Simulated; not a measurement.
**InAs: symmetry broken, then relaxed**

The calculation used DFT PBEsol, scalar-relativistic, plane waves, PAW. Cutoff 420 eV, Γ-centred 8×8×6 k-points, Gaussian smearing of 0.15 eV. No spin polarisation. Energies are free energies at this smearing, counted from the undisturbed cell; pressure is positive in compression.

The undisturbed cell (relaxed at this level):

```
CELL_PARAMETERS angstrom
0.00000 -3.04373 -3.04373
0.00000 3.04373 -3.04373
6.08747 0.00000 0.00000
ATOMIC_POSITIONS crystal
In 0.50000 0.50000 0.50000
In 0.00000 0.00000 0.00000
As 0.00000 0.50000 0.25000
As 0.50000 0.00000 0.75000
```

The atoms are displaced (Å, in the unstrained cell):

| atom | ux | uy | uz |
| --- | --- | --- | --- |
| In1 | -0.008 | -0.146 | 0.114 |
| In2 | 0.008 | 0.146 | -0.114 |
| As3 | 0.176 | 0.013 | -0.061 |
| As4 | -0.176 | -0.013 | 0.061 |

Cell and atoms are then relaxed.

**Question.** Does the relaxation return to the undisturbed structure?

**Answer.** Yes (up to a choice of domain or origin): same space group and volume, and an energy 0.0 meV/atom from it. The disturbance itself cost 107.9 meV/atom. The final space group reads F-43m (tolerance 0.05 Å) and the volume changes by 0.01 %.

Final structure:

```yaml
crystal:
  lattice:
    - [-0.00016, -3.04365, -3.04467]
    - [-0.00196, 3.04391, -3.04493]
    - [6.08597, -0.00180, 0.00212]
  atoms:
    - { symbol: In, position: [0.49999, 0.50002, 0.50012] }
    - { symbol: In, position: [0.00008, 0.99974, 0.00006] }
    - { symbol: As, position: [0.99990, 0.49986, 0.24992] }
    - { symbol: As, position: [0.50003, 0.00038, 0.74990] }
```

The relaxation, step by step (energy from the first step; small jumps at an unchanged geometry come where the plane waves are selected anew for the new cell):

```csv
step,ΔE (meV/atom),largest force component (eV/Å),pressure (GPa)
1,0.0,2.006,1.18
2,-100.1,0.252,0.36
3,-107.8,0.009,0.04
4,-107.9,0.010,-0.01
5,-107.9,0.010,-0.01
```

Frames along the relaxation (Å, eV/Å):

```xyz
4
Lattice="0.000 -3.044 -3.044 0.000 3.044 -3.044 6.087 0.000 0.000" Properties=species:S:1:pos:R:3:forces:R:3 pbc="T T T" step=1
In    3.036   -0.146   -2.930   -0.222    0.697   -0.931
In    0.008    0.146   -0.114   -0.230   -0.415    0.451
As    1.698    1.535   -1.582   -1.554    0.561   -0.273
As    4.389   -1.535   -1.461    2.006   -0.843    0.753
4
Lattice="-0.003 -3.040 -3.040 -0.002 3.038 -3.037 6.051 0.001 0.006" Properties=species:S:1:pos:R:3:forces:R:3 pbc="T T T" step=2
In    3.023   -0.114   -2.958   -0.093    0.235   -0.213
In   -0.013    0.090   -0.055    0.112    0.078   -0.137
As    1.509    1.588   -1.614    0.096   -0.223    0.252
As    4.552   -1.565   -1.441   -0.115   -0.090    0.098
4
Lattice="0.001 -3.041 -3.044 0.003 3.041 -3.044 6.088 0.002 -0.004" Properties=species:S:1:pos:R:3:forces:R:3 pbc="T T T" step=3
In    3.046   -0.010   -3.039   -0.001    0.009   -0.006
In    0.000    0.012   -0.008   -0.001   -0.009    0.006
As    1.523    1.526   -1.532    0.002   -0.006    0.009
As    4.566   -1.526   -1.515    0.000    0.006   -0.008
4
Lattice="0.000 -3.044 -3.045 -0.002 3.044 -3.045 6.086 -0.002 0.002" Properties=species:S:1:pos:R:3:forces:R:3 pbc="T T T" step=4
In    3.043   -0.001   -3.044   -0.010    0.004   -0.001
In    0.000   -0.001    0.001   -0.005   -0.001    0.003
As    1.520    1.521   -1.521    0.007    0.002   -0.005
As    4.564   -1.522   -1.522    0.008   -0.005    0.004
4
Lattice="0.000 -3.044 -3.045 -0.002 3.044 -3.045 6.086 -0.002 0.002" Properties=species:S:1:pos:R:3:forces:R:3 pbc="T T T" step=5
In    3.043   -0.001   -3.044   -0.010    0.004   -0.001
In    0.000   -0.001    0.001   -0.005   -0.001    0.003
As    1.520    1.521   -1.521    0.007    0.002   -0.005
As    4.564   -1.522   -1.522    0.008   -0.005    0.004
```

Cost: 3 runs of about 6.3 core-minutes in all, on Arm Neoverse V2 (shared hosts).